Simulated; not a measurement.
The system is NiS (Millerite).

```
Ni S
1.0
     4.80950    2.77677    1.04997
    -4.80950    2.77677    1.04997
     0.00000   -5.55353    1.04997
Ni S
3 3
Direct
  0.26362 0.00019 0.00019
  0.00019 0.00019 0.26362
  0.00019 0.26362 0.00019
  0.39160 0.72880 0.72880
  0.72880 0.72880 0.39160
  0.72880 0.39160 0.72880
```

- Program: an electronic-structure code
- Task: relaxation of cell and atoms
- Functional: PBEsol
- Dispersion: D3(BJ)
- Potentials or basis: built-in PAW
- Cutoff: 420 eV (not typed: the program's choice for these potentials)
- k mesh: 9 × 9 × 9
- Occupations: fermi-dirac, width 0.05 eV
- Spin: collinear spin, ferromagnetic start
- Starting moments: [1.0, 1.0, 1.0, 0.0, 0.0, 0.0] μB

At the start: volume 14.02 Å³/atom.

Question: How do energy, volume and symmetry change on relaxing?

Answer: It ends after 6 steps and the volume is 12.82 Å³/atom (-8.5 %); space group R3m (No. 160, to 0.05 Å); moment 0.00 μB per cell.

The path:
```csv
step,energy change (eV),largest force (eV/Å),volume (Å³)
1,0.0000,0.1630,84.13
2,-0.2171,0.1004,80.12
3,-0.2768,0.0434,76.36
4,-0.2789,0.0164,76.71
5,-0.2793,0.0007,76.95
6,-0.2775,0.0006,76.95
```

Final structure:
```cif
data_structure
_symmetry_space_group_name_H-M 'P 1'
_symmetry_Int_Tables_number 1
_cell_length_a 5.4793
_cell_length_b 5.4793
_cell_length_c 5.4793
_cell_angle_alpha 116.603
_cell_angle_beta 116.603
_cell_angle_gamma 116.603
_cell_volume 76.95
loop_
_atom_site_label
_atom_site_type_symbol
_atom_site_fract_x
_atom_site_fract_y
_atom_site_fract_z
_atom_site_occupancy
Ni1 Ni 0.26965 0.00389 0.00389 1
Ni2 Ni 0.00389 0.00389 0.26965 1
Ni3 Ni 0.00389 0.26965 0.00389 1
S1 S 0.38667 0.72455 0.72455 1
S2 S 0.72455 0.72455 0.38667 1
S3 S 0.72455 0.38667 0.72455 1
```

Caveat: the plane-wave basis is chosen anew once the cell has moved, so the energies of steps on either side of that aren't comparable; pairwise dispersion overbinds metals, which lowers pressure and volume; the PAW data sets come from PBE, with cores solved anew for the run's functional, which leaves a small shift of forces and pressure; the starting moments weren't kept.

Cost: the PBEsol+D3(BJ) cell relaxation behind this (6 atoms in its input) took 3 min (wall time) on 2 threads of Intel Xeon Platinum 8488C (Sapphire Rapids), with a peak memory of 0.78 GiB. Command: `dft run input.yaml --threads 2 --pin off --max-ram 5632MiB --backend cpu --events-out ev --progress --plain --runs-dir out`. The host was shared with other jobs. The program was a development build.
